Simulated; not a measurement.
Re:

```xyz
2
Lattice="2.7608 0.0000 0.0000 -1.3804 2.3909 0.0000 0.0000 0.0000 4.4582" Properties=species:S:1:pos:R:3 pbc="T T T"
Re    1.3804    0.7970    3.3436
Re    0.0000    1.5939    1.1145
```

Base run:

- Program: an electronic-structure code
- Functional: PBEsol
- Potentials or basis: all-electron LAPW, scalar-relativistic
- Cutoff: 281 eV (chosen from the basis error)
- Basis error allowed: 0.001 eV/atom
- k mesh: 11 × 11 × 6
- Occupations: fermi-dirac, width 0.05 eV
- Spin: no spin polarisation

Its results: pressure -4.1 GPa.

**Question.** After a change of settings the same cell gave: pressure 19.6 GPa. Which change was it?
A. functional from PBEsol to r2SCAN
B. functional from PBEsol to RPBE
C. functional from PBEsol to BLYP
D. functional from PBEsol to LDA

**Answer.** C.

BLYP binds less tightly than PBEsol, so the same cell stands under more pressure.

Runs at the PBE level aren't shown here.

Run times: 6 timed runs behind this (inputs of 2 atoms) took 31 to 36 s of wall time each (median 33 s), on one thread of Arm Neoverse V2. The hosts were shared, so the times are rough. The program was a development build.
